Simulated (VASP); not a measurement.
Runs of VASP 6.6.1 on ScS. Symmetry: Fm-3m, No. 225, cubic system. Conventional cell: a = 5.166 Å, b = 5.166 Å, c = 5.166 Å, α = 90.00°, β = 90.00°, γ = 90.00°. Sc (site symmetry m-3m) has 6 S at 2.58 Å as nearest neighbours. Around S (site symmetry m-3m) lie 6 Sc at 2.58 Å. 

```csv
task,level,potentials or basis,U,cell,k mesh,cutoff (eV),smearing,LDAUTYPE,hund's J,optimiser,other keys,gap on the mesh (eV),pressure (GPa)
band structure,LDA+U,"VASP PAW LDA potentials, release 64 (Sc_sv, S)","Sc d U = 4 eV, J = 1.0 eV",cell strained at random at fixed volume,9 × 9 × 9,520,gaussian 0.05 eV,2,1,-,-,-,1.3
single point,LDA,"VASP PAW LDA potentials, release 64 (Sc_sv_GW, S_GW)",-,as given,9 × 9 × 9,550,gaussian 0.02 eV,-,-,-,-,none,(a)
single point,PBE,"VASP PAW PBE potentials, release 64 (Sc_sv_GW, S_GW)",-,as given,6 × 6 × 6,450,gaussian 0.02 eV,-,-,-,-,none,3.0
relaxation of cell and atoms,revTPSS+D4,"VASP PAW PBE potentials, release 64 (Sc_sv, S)",-,relaxed,9 × 9 × 9,600,fermi-dirac 0.02 eV,-,-,BFGS,-,none,0.0
single point,SCAN+MBD-FI,"VASP PAW PBE potentials, release 64 (Sc_sv, S)",-,as given,9 × 9 × 9,520,gaussian 0.1 eV,-,-,-,ISMEAR = 0; SIGMA = 0.1; AMIX = 0.05,none,-0.2
```

Alike in all rows: no spin polarisation.

Problem. Estimate the missing entries.

Solution. (a) -4.8.

Caveats: the PAW data sets were made with another functional, which shifts forces and pressure a little (some runs); pairwise dispersion overbinds metals, which lowers pressure and volume (some runs); U without spin polarisation on a metal has little footing (some runs); the cutoff is under 1.25 times the usual one of these potentials, so pressure, stress and relaxed cells hold a basis-set (Pulay) error (some runs).

A gap of «none» marks a metal or a gap under the smearing width.

Cost: 5 timed runs behind this (inputs of 2 atoms) took 35 s to 8.7 min of wall time each (median 2.7 min), on one MPI rank of Intel Xeon Platinum 8488C (Sapphire Rapids) or Intel Xeon Platinum 8559C (Emerald Rapids). For example: LDA single point, 35 s; PBE single point, 40 s; LDA+U band structure, 3.3 min; revTPSS+D4 cell relaxation, 8.7 min. The times give a sense of scale, and aren't a controlled comparison. The hosts were shared with other jobs.
